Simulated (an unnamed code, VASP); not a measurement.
V in VASP and in the unnamed code

INCAR

```
ALGO = Normal
EDIFF = 1E-6
EDIFFG = -0.05
ENCUT = 600
GGA = PS
IBRION = 2
ISIF = 3
ISMEAR = 0
LASPH = True
LCHARG = False
LREAL = False
LWAVE = False
NELM = 80
NSW = 100
PREC = Accurate
SIGMA = 0.1
```

The input KPOINTS:

```
k-points
0
Gamma
  10 10 10
```

File POSCAR:

```
V
1.0
   -1.5143500000      1.5143500000      1.5143500000
    1.5143500000     -1.5143500000      1.5143500000
    1.5143500000      1.5143500000     -1.5143500000
V
1
Direct
    0.0000000000      0.0000000000      0.0000000000
```

Input for the unnamed code:

```yaml
crystal:
  lattice:
    - [-1.51435, 1.51435, 1.51435]
    - [1.51435, -1.51435, 1.51435]
    - [1.51435, 1.51435, -1.51435]
  atoms:
    - { symbol: V, position: [0.0, 0.0, 0.0] }
basis:
  ecutwfc: 420
kpoints:
  mp_grid: { grid: [10, 10, 10] }
hamiltonian:
  xc: pbesol
scf:
  occupations: { method: gaussian, width: 0.1 }
output:
  forces: true
  stress: true
  eigenvalues: true
relax:
  adjacent_minimum: "off"
  f_tol: 0.05
  max_steps: 80
  cell: { stress_tol: 0.5 }
```

Alike in both runs: task relaxation of cell and atoms; functional PBEsol; k mesh 10 × 10 × 10; occupations gaussian, width 0.1 eV; no spin polarisation.

|  | VASP | unnamed code |
| --- | --- | --- |
| version | VASP 6.6.1 | unnamed code |
| potentials or method | VASP PAW PBE potentials, release 64 (V_sv) | scalar-relativistic, plane waves, PAW |
| plane-wave cutoff (eV) | 600 | 420 |
| valence electrons in the cell | 13 | 13 |

|  | VASP | unnamed code | unnamed code less VASP |
| --- | --- | --- | --- |
| gap on the k mesh at the Fermi level, each at its own relaxed structure (eV) | none | none | - |
| relaxed volume (Å³/atom) | 13.06 | 13.05 | -0.008 |
| relaxed cell length with the largest relative difference (Å) | 2.569 | 2.569 | -0.0006 |
| energy change over the relaxation (meV/atom) | -31 | -32 | -0.5 |

A gap of «none» marks a metal or a gap that the smearing closes.

Caveats: the PAW data sets were made with another functional, which shifts forces and pressure a little (VASP).

Run times:

|  | VASP | unnamed code |
| --- | --- | --- |
| wall time | not given | 2.8 s |
| run on | 1 core | 1 thread |
| processor | Intel Xeon 6975P-C (Granite Rapids) | Arm Neoverse V1 |
| launch command | `mpirun -np 1 vasp_std > vasp.out` | `dft run input.yaml --threads 1 --pin off --max-ram 2560MiB --backend cpu --events-out ev --progress --plain --runs-dir out` |

Each time is that of a single run on a host shared with other jobs, which can slow it. The unnamed code's time covers its whole relaxation, of 4 steps. The unnamed code was a development build. These times show the scale of the cost.
